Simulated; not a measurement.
Method: DFT PBE, scalar-relativistic, plane waves, PAW. All cells share a 420 eV cutoff and Γ-centred k meshes spaced at most about 0.3 Å⁻¹ (about 0.25 or finer for metals, 2π included). No spin polarisation.

These are static total energies at zero pressure.

Two relaxed structures of Mo2S3:

A.

```cif
data_structure
_symmetry_space_group_name_H-M 'P6_3/mmc'
_symmetry_Int_Tables_number 194
_cell_length_a 3.1808
_cell_length_b 3.1808
_cell_length_c 21.4356
_cell_angle_alpha 90.000
_cell_angle_beta 90.000
_cell_angle_gamma 120.000
_cell_volume 187.82
loop_
_atom_site_label
_atom_site_type_symbol
_atom_site_symmetry_multiplicity
_atom_site_Wyckoff_symbol
_atom_site_fract_x
_atom_site_fract_y
_atom_site_fract_z
_atom_site_occupancy
Mo1 Mo 4 e 0.00000 0.00000 0.82992 1
S1 S 4 f 0.33333 0.66667 0.90247 1
S2 S 2 c 0.33333 0.66667 0.25000 1
```

B.

```cif
data_structure
_symmetry_space_group_name_H-M 'P2_1/m'
_symmetry_Int_Tables_number 11
_cell_length_a 6.1646
_cell_length_b 3.2024
_cell_length_c 8.6819
_cell_angle_alpha 90.000
_cell_angle_beta 102.827
_cell_angle_gamma 90.000
_cell_volume 167.12
loop_
_atom_site_label
_atom_site_type_symbol
_atom_site_symmetry_multiplicity
_atom_site_Wyckoff_symbol
_atom_site_fract_x
_atom_site_fract_y
_atom_site_fract_z
_atom_site_occupancy
Mo1 Mo 2 e 0.31317 0.25000 0.00962 1
Mo2 Mo 2 e 0.10833 0.25000 0.62749 1
S1 S 2 e 0.50623 0.25000 0.80328 1
S2 S 2 e 0.97233 0.25000 0.15701 1
S3 S 2 e 0.72774 0.25000 0.51396 1
```

Task: Which would you expect to be lower, and how large is the difference?

Result: B is lower, by 173 meV/atom. A has space group P6_3/mmc (No. 194), 18.8 Å³/atom and no gap on its mesh; B has space group P2_1/m (No. 11), 16.7 Å³/atom and no gap. In A, Mo is surrounded by 6 S at 2.41–2.51 Å; around S on a site of symmetry 3m lie 3 Mo at 2.41 Å; S on a site of symmetry -6m2 is surrounded by 6 Mo at 2.51 Å. In B, around Mo on its first site lie 3 S at 2.36–2.37 Å, 3 S at 2.57–2.69 Å and 2 Mo at 2.84 Å; Mo on its second site is surrounded by 3 S at 2.33–2.38 Å, 3 S at 2.59 Å and 2 Mo at 2.82 Å; around S on its first site lie 3 Mo at 2.36–2.37 Å and 1 Mo at 2.59 Å; 2 more sites not described. Origin: A, invented; B, reached from a cell as deposited in COD. Shaken at random and relaxed again, A came back.

No dispersion correction is applied, so the spacing and binding between layers, chains or molecules are poorly described (P6_3/mmc), and this can change margins and order among such cells. Cells without such a test can be saddle points.
